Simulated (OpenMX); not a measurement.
Here is an OpenMX 3.8.5 calculation.

Contents of InP.dat:

```
System.CurrrentDirectory             ./
System.Name                          InP
DATA.PATH                            ./DFT_DATA13
level.of.stdout                      1
level.of.fileout                     0
Species.Number                       2
<Definition.of.Atomic.Species
  In  In7.0-s3p2d2           In_CA13
  P   P7.0-s2p2d1f1          P_CA13
Definition.of.Atomic.Species>

Atoms.Number                         2
Atoms.SpeciesAndCoordinates.Unit     FRAC
<Atoms.SpeciesAndCoordinates
    1  In    0.0000000000    0.0000000000    0.0000000000   6.750  6.250
    2  P     0.7500000000    0.7500000000    0.7500000000   2.500  2.500
Atoms.SpeciesAndCoordinates>

Atoms.UnitVectors.Unit               Ang
<Atoms.UnitVectors
     0.0000000000    2.9305000000    2.9305000000
     2.9305000000    0.0000000000    2.9305000000
     2.9305000000    2.9305000000    0.0000000000
Atoms.UnitVectors>

scf.XcType                           LSDA-CA
scf.SpinPolarization                 on
scf.ElectronicTemperature            580.226
scf.energycutoff                     500.0
scf.maxIter                          100
scf.EigenvalueSolver                 band
scf.Kgrid                            9 9 9
scf.Mixing.Type                      rmm-diisk
scf.Init.Mixing.Weight               0.05
scf.Min.Mixing.Weight                0.001
scf.Max.Mixing.Weight                0.3
scf.Mixing.History                   25
scf.Mixing.StartPulay                8
scf.criterion                        1.0e-8
scf.stress.tensor                    on
MD.Type                              nomd
Dos.fileout                          on
Dos.Erange                           -10.0 10.0
Dos.Kgrid                            12 12 12
```

The input dos.in:

```
1
1
```

pdos.in

```
1
2
1 2
```

Contents of InP.std:

```
*******************************************************
 Welcome to OpenMX   Ver. 3.8.5
 Copyright (C), 2002-2014, T. Ozaki
 OpenMX comes with ABSOLUTELY NO WARRANTY.
 This is free software, and you are welcome to
 redistribute it under the constitution of the GNU-GPL.
*******************************************************

Automatic determination of Kerker_factor:   0.508862053022

<Input_std>  Your input file was normally read.
<Input_std>  The system includes 2 species and 2 atoms.

*******************************************************
                     PAO and VPS
*******************************************************

<SetPara_DFT>  PAOs of species In were normally found.
<SetPara_DFT>  PAOs of species P were normally found.
<SetPara_DFT>  VPSs of species In were normally found.
               In_CA13.vps is j-dependent.
               In case of scf.SpinOrbit.Coupling=off,
               j-dependent pseudo potentials are averaged by j-degeneracy,
               which corresponds to a scalar relativistic treatment.
<SetPara_DFT>  VPSs of species P were normally found.
               P_CA13.vps is j-dependent.
               In case of scf.SpinOrbit.Coupling=off,
               j-dependent pseudo potentials are averaged by j-degeneracy,
               which corresponds to a scalar relativistic treatment.

*******************************************************
     Fourier transform of PAO and projectors of VNL
*******************************************************

<FT_PAO>          Fourier transform of pseudo atomic orbitals
<FT_NLP>          Fourier transform of non-local projectors
<FT_ProExpn_VNA>  Fourier transform of VNA separable projectors
<FT_VNA>          Fourier transform of VNA potentials
<FT_ProductPAO>   Fourier transform of product of PAOs

*******************************************************
  Allocation of atoms to proccesors at MD_iter=    1
*******************************************************

*******************************************************
[... 126 lines left out ...]
<DFT>  NormRD =    0.000000029262  Criterion =   0.000000010000

<Band_DFT_Dosout>
 iemin and iemax= 1 22
 write eigenvalues
 write eigenvectors
<MD= 1>  Force calculation
  Force calculation #1
  Force calculation #2
  Force calculation #3
  Force calculation #4
  Force calculation #5
  Stress calculation #1
  Stress calculation #2
  Stress calculation #3
  Stress calculation #4
  Stress calculation #5
<MD= 1>  Total Energy
  Force calculation #6
  Force calculation #7

*******************************************************
                  Dipole moment (Debye)
*******************************************************

 Absolute D      271.14301304

                      Dx                Dy                Dz
 Total           -156.54449099     -156.54449203     -156.54449168
 Core             105.56848142      105.56848142      105.56848142
 Electron        -262.11297242     -262.11297345     -262.11297310
 Back ground       -0.00000000       -0.00000000       -0.00000000

*******************************************************
               Stress tensor (Hartree/bohr^3)
*******************************************************

      -0.00001432       -0.00000000        0.00000000
      -0.00000000       -0.00001432       -0.00000000
       0.00000000       -0.00000000       -0.00001432

*******************************************************
                Total Energy (Hartree) at MD = 1
*******************************************************

  Uele  =      -9.951619686389

  Ukin  =      47.389553397121
  UH0   =    -632.858752229204
  UH1   =       0.011647266768
  Una   =     -38.542337826248
  Unl   =      -6.214798888712
  Uxc0  =      -5.389164488446
  Uxc1  =      -5.389164488279
  Ucore =     576.568036856957
  Uhub  =       0.000000000000
  Ucs   =       0.000000000000
  Uzs   =       0.000000000000
  Uzo   =       0.000000000000
  Uef   =       0.000000000000
  UvdW  =       0.000000000000
  Utot  =     -64.424980400043

*******************************************************
             MD or geometry opt. at MD = 1
*******************************************************

outputting data on grids to files...

The calculation was normally finished.
```

Potentials or basis: OpenMX 2013 LDA set, In7.0-s3p2d2, P7.0-s2p2d1f1, grid cutoff 500 Ry.

Command:

```console
$ openmx InP.dat -nt 1 > InP.std
$ DosMain InP.Dos.val InP.Dos.vec < dos.in
$ DosMain InP.Dos.val InP.Dos.vec < pdos.in
```

(1) Estimate the Mulliken charges.

(2) Estimate the net moment.

(3) What does it give for the band gap on the k mesh?

Answers

(1) In +0.06; P -0.06 e.

(2) 0.00 μB per cell.

(3) 0.64 eV, direct.

Caveat: spin-orbit coupling is left out, which moves the levels of the heavy elements; the basis of atomic orbitals isn't converged, which shifts pressures, moduli and gaps.

**Measured values to compare with.**

From a printed reference work, data compilation, for a bulk crystal of InP at 1.6 K: band gap 1.4236 eV (direct).

Measured gap of InP: 1.4236 eV (direct; 1.6 K; a printed reference work, data compilation). This calculation gives 0.64 eV (-0.79 eV). Spin-orbit coupling on In is left out. The value is that of LDA in an atomic basis (OpenMX 2013 LDA set, In7.0-s3p2d2, P7.0-s2p2d1f1, grid cutoff 500 Ry), whose error adds to the functional's,, without temperature or zero-point motion. Semilocal functionals fall short of measured gaps as a rule.

Timing: the OpenMX run behind this (2 atoms in its input) took 4.1 min of wall time on one thread of Intel Xeon at 2.7 GHz. The host was shared with other jobs, which can slow a run.
